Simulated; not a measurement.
**Relaxing Sr2ZnWO6**

Level of theory: DFT PBE, scalar-relativistic, plane waves, PAW. Cutoff 420 eV, Γ-centred k mesh, Gaussian smearing, no spin polarisation in the final step.

The start is a database structure of Sr2ZnWO6, space group Fm-3m (No. 225).

```xyz
10
Lattice="0.0000 3.9780 3.9780 3.9780 0.0000 3.9780 3.9780 3.9780 0.0000" Properties=species:S:1:pos:R:3 pbc="T T T"
Sr    1.9890    1.9890    1.9890
Sr    5.9670    5.9670    5.9670
Zn    3.9780    3.9780    3.9780
W     0.0000    0.0000    0.0000
O     2.1879    3.9780    3.9780
O     3.9780    2.1879    3.9780
O     5.7681    3.9780    3.9780
O     3.9780    5.7681    3.9780
O     3.9780    3.9780    2.1879
O     3.9780    3.9780    5.7681
```

Steps on the 4×4×4 mesh (10 atoms). 6 of 6 steps are shown, and the free energy counts from the last. Trial steps that were taken back and renewals of the plane-wave basis can be among the rows.

```tsv
step	ΔF (meV/atom)	V (Å³/atom)	P (GPa)	largest force component (eV/Å)
1	781.7	12.59	3.68	9.012
2	187.7	10.98	30.09	1.964
3	10.1	12.78	-0.86	1.068
4	1.9	12.81	1.82	0.300
5	1.3	12.89	0.21	0.013
6	0.0	12.89	0.36	0.013
```

A final relaxation ran on a 6×6×6 mesh. The relaxed crystal, Fm-3m (No. 225):

```
Sr Zn W O
1.0
     0.00000    4.01297    4.01297
     4.01297    0.00000    4.01297
     4.01297    4.01297    0.00000
Sr Zn W O
2 1 1 6
Direct
  0.25000 0.25000 0.25000
  0.75000 0.75000 0.75000
  0.50000 0.50000 0.50000
  0.00000 0.00000 0.00000
  0.75999 0.24001 0.24001
  0.24001 0.75999 0.24001
  0.24001 0.75999 0.75999
  0.75999 0.24001 0.75999
  0.24001 0.24001 0.75999
  0.75999 0.75999 0.24001
```

```json
{"Volume per atom": "12.92 Å³", "Density": "6.69 g/cm³", "Energy over the elements": "-2.430 eV/atom", "Gap on the 6×6×6 mesh": "2.97 eV"}
```

The zero of energy is the elements' standard structures at the same level (O₂ as a molecule); no fitted shifts are applied.

The final run used a 6×6×6 mesh on its 10-atom cell and 0.02 eV smearing. Spin–orbit coupling is left out.

Symmetry constrained the relaxation, so the result can be a saddle point.

Cost: 3 runs of about 1.2 core-minutes in all, on Arm Neoverse V1 (shared hosts).